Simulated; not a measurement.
Crystal: CaNi3.

```
Ni Ca
1.0
     2.48857    1.43678    7.99706
    -2.48857    1.43678    7.99706
     0.00000   -2.87355    7.99706
Ni Ca
9 3
Cartesian
  0.0000 0.0000 11.9956
  0.0000 0.0000 7.9779
  0.0000 0.0000 16.0133
  1.2382 -0.7149 9.9408
  0.0000 1.4297 9.9408
  -1.2382 -0.7149 9.9408
  -1.2382 0.7149 14.0504
  0.0000 -1.4297 14.0504
  1.2382 0.7149 14.0504
  0.0000 0.0000 0.0000
  0.0000 0.0000 3.3661
  0.0000 0.0000 20.6251
```

The cell is a database's computed one.

Base run:

```yaml
Program: an electronic-structure code
Functional: BPBE
Potentials_or_basis: built-in PAW
Cutoff: "420 eV (not typed: the program's choice for these potentials)"
k_mesh: 6 × 6 × 6
Occupations: fermi-dirac, width 0.05 eV
Spin: collinear spin, ferromagnetic start
Starting_moments: "[1.0, 1.0, 1.0, 1.0, 1.0, 1.0, 1.0, 1.0, 1.0, 0.0, 0.0, 0.0] μB"
```

Its results: band gap on the k mesh none (metal or under the smearing width); pressure 2.5 GPa; net moment 2.32 μB per cell; site moments Ni +0.18, +0.36, +0.30; Ca -0.02, -0.03 μB; largest force 0.033 eV/Å.

**Question.** The run is repeated on the same cell with these changes: functional from BPBE to PBE; k mesh from 6 × 6 × 6 to 3 × 3 × 3. What comes out?

**Answer.** Band gap on the k mesh none (metal or under the smearing width); pressure 2.4 GPa; net moment 1.80 μB per cell; site moments Ni +0.15, +0.34, +0.21; Ca -0.02 μB; largest force 0.019 eV/Å.

Several settings changed at once, so the effect can't be laid on one alone.

Caveats: some runs use coarse meshes; the PAW data sets come from PBE, with cores solved anew for the run's functional, which leaves a small shift of forces and pressure (some runs).

Wall-clock times with 12 atoms in the input: PBE single point, 12 s; BPBE band structure, 84 s. They ran on 2 threads of Intel Xeon Platinum 8559C (Emerald Rapids). Launch command: `dft run input.yaml --threads 2 --pin off --max-ram 5120MiB --backend cpu --events-out ev --progress --plain --runs-dir out`. The times give a sense of scale, and aren't a controlled comparison. The hosts were shared, so the times are rough. The program was a development build.
